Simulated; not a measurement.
## LiNbO2: pressure against volume

Reference cell: a measured structure from the Crystallography Open Database (COD), its atoms then relaxed with PBE in this cell.

Space group P6_3/mmc (No. 194); a = 2.9210, c = 10.4590 Å, γ = 120.00°.

| site | Wyckoff | site symmetry | x | y | z |
| --- | --- | --- | --- | --- | --- |
| Li | 2a | -3m. | 0.0000 | 0.0000 | 0.0000 |
| Nb | 2d | -6m2 | 0.3333 | 0.6667 | 0.7500 |
| O | 4f | 3m. | 0.3333 | 0.6667 | 0.1233 |

One atom of each set is listed.

Computed with an electronic-structure code: DFT, PBE, plane waves and PAW, scalar-relativistic, collinear spin, 420 eV cutoff, Γ-centred 12×12×3 k-points, Fermi–Dirac smearing 0.02 eV. Start moments as typed (μB): 2 on each Nb, none on the rest.

The cell is scaled uniformly, and the ions relax again at each size.

| V/V₀ | pressure (GPa) | gap on the k-mesh (eV) |
| --- | --- | --- |
| 0.94 | ? | ? |
| 0.96 | 8.0 | 1.69 |
| 0.98 | 4.2 | 1.66 |
| 1.00 | 0.7 | 1.62 |
| 1.02 | -2.5 | 1.59 |
| 1.04 | -5.3 | 1.56 |
| 1.06 | -7.9 | 1.53 |

**Question.** Estimate the row at V/V₀ = 0.94 and the bulk modulus.

**Answer.** pressure (GPa): 12.3; gap on the k-mesh (eV): 1.73. Worked: a parabola in ln(V/V₀) through the other 6 rows gives 12.2 GPa there. It crosses zero pressure at V/V₀ = 1.004, the equilibrium volume of this functional, where the bulk modulus is B = −dP/d ln V = 163 GPa. The shape of the cell is held, so in this non-cubic crystal both values are those of uniform scaling, and B is an upper bound to the hydrostatic one. The gap falls as the cell grows, by 0.017 eV per per cent of volume.

PBE gaps are too small, by a third to a half in many semiconductors; their changes with volume are better.

The start moments die out, and the run ends without spin.

Time and hardware: 7 timed runs behind this (inputs of 8 atoms) took 21 to 27 s of wall time each (median 24 s), on one thread of Intel Xeon Platinum 8488C (Sapphire Rapids). Launch command: `dft run input.yaml --threads 1 --pin off --max-ram 3072MiB --backend cpu --events-out ev --progress --plain --runs-dir out`. The hosts were shared, and the program was a development build.
